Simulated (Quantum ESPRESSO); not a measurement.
**SmBi under changes of volume**

One of the cells (32.188 Å³/atom); the others are scaled copies at fixed shape and fractional positions:

```
Bi Sm
1.0
     0.00000    3.18100    3.18100
     3.18100    0.00000    3.18100
     3.18100    3.18100    0.00000
Bi Sm
1 1
Cartesian
  3.1810 3.1810 3.1810
  0.0000 0.0000 0.0000
```

```yaml
Program: Quantum ESPRESSO 7.5
Functional: PBEsol
Potentials_or_basis: SSSP 1.3 efficiency PBE
Cutoff: 748 eV
Density_cutoff: 5987 eV
k_mesh: 7 × 7 × 7
Occupations: fermi-dirac, width 0.05 eV
Spin: collinear spin, ferromagnetic start
Starting_moments: "[0.0, 5.0] μB"
```

```csv
volume (Å³/atom),energy over the lowest point (meV/atom),pressure (GPa),moment (μB per cell)
30.257,50.95,4.8,5.38
30.900,34.41,3.5,5.39
31.544,22.66,2.4,5.39
32.188,15.28,1.4,5.40
32.832,?,?,?
33.475,0.00,-0.4,5.42
34.119,15.03,-1.1,5.42
```

Question: What does the run at 32.832 Å³/atom give?

Answer: Energy over the lowest point 11.80 meV/atom; pressure 0.4 GPa; moment 5.40 μB per cell.

The energies don't lie on one smooth curve, so no fit is given. The run at 33.475 Å³/atom lies farthest off, from a change of basis, grid or state.

Energies are extrapolated to zero smearing.

Caveats: the potentials were made for another functional, which shifts forces and pressure; the magnetic or orbital state may not be the lowest; without U or exact exchange the f levels are misplaced, which can close gaps and shift moments and volumes.

Run times: 7 timed runs behind this (PBEsol single point; inputs of 2 atoms) took 2.4 to 4 min of wall time each (median 3.4 min), on one thread of AMD EPYC 7B13 (Zen 3). Launch command: `OMP_NUM_THREADS=1 pw.x -in pw.in > pw.out`. The hosts were shared with other jobs, which can slow a run.
